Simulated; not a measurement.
Crystal: SiO2.

```xyz
9
Lattice="3.9756 2.2953 2.6165 -3.9756 2.2953 2.6165 0.0000 -4.5906 2.6165" Properties=species:S:1:pos:R:3 pbc="T T T"
Si   -0.8574   -1.4851    3.9248
Si   -0.8574    1.4851    3.9248
Si    1.7148    0.0000    3.9248
O    -1.3237    2.2953    2.6165
O     2.6496   -0.0013    2.6165
O    -1.3259   -2.2940    2.6165
O     0.7574    1.3118    3.9248
O     0.7574   -1.3118    3.9248
O    -1.5148    0.0000    3.9248
```

The cell comes from a database or a generator and needn't be the stable form of this composition.

| Property | Result |
| --- | --- |
| Program | unnamed code |
| Task | relaxation of cell and atoms |
| Functional | PBE |
| Dispersion | D3(BJ)-ATM |
| Potentials or basis | built-in PAW |
| Cutoff | 420 eV (not typed: the program's choice for these potentials) |
| k mesh | 5 × 5 × 5 |
| Occupations | fermi-dirac, width 0.05 eV |
| Spin | no spin polarisation |

At the start: volume 15.92 Å³/atom.

**Question.** Where does the relaxation end?

**Answer.** It ends after 9 steps and the volume is 16.06 Å³/atom (+0.9 %); space group R32 (No. 155, to 0.05 Å).

Step by step:
| step | energy change (eV) | largest force (eV/Å) | volume (Å³) |
| --- | --- | --- | --- |
| 1 | 0.0000 | 0.4247 | 143.26 |
| 2 | -0.0166 | 0.2813 | 144.30 |
| 3 | -0.0246 | 0.0768 | 145.40 |
| 4 | -0.0290 | 0.0827 | 144.52 |
| 5 | -0.0295 | 0.0108 | 144.44 |
| 6 | -0.0294 | 0.0003 | 144.47 |
| 7 | -0.0332 | 0.0004 | 144.47 |
| 8 | -0.0330 | 0.0004 | 144.55 |
| 9 | -0.0333 | 0.0004 | 144.55 |

Final structure:
```xyz
9
Lattice="3.9803 2.2980 2.6338 -3.9803 2.2980 2.6338 0.0000 -4.5961 2.6338" Properties=species:S:1:pos:R:3 pbc="T T T"
Si   -0.8598   -1.4892    3.9507
Si   -0.8598    1.4892    3.9507
Si    1.7196    0.0000    3.9507
O    -1.3468    2.2980    2.6338
O     2.6636    0.0173    2.6338
O    -1.3168   -2.3154    2.6338
O     0.7676    1.3295    3.9507
O     0.7676   -1.3295    3.9507
O    -1.5352    0.0000    3.9507
```

Caveat: the plane-wave basis is chosen anew once the cell has moved, so the energies of steps on either side of that aren't comparable; the pressure holds a Pulay correction of +0.5 GPa for the finite cutoff.

Run time: the run behind this (9 atoms in its input) took 20 s of wall time on 4 threads of Arm Neoverse V2, with a peak memory of 0.45 GiB. The command was `dft run input.yaml --threads 4 --pin off --max-ram 11264MiB --backend cpu --events-out ev --progress --plain --runs-dir out`. The host was shared, so the time is rough. The program was a development build.
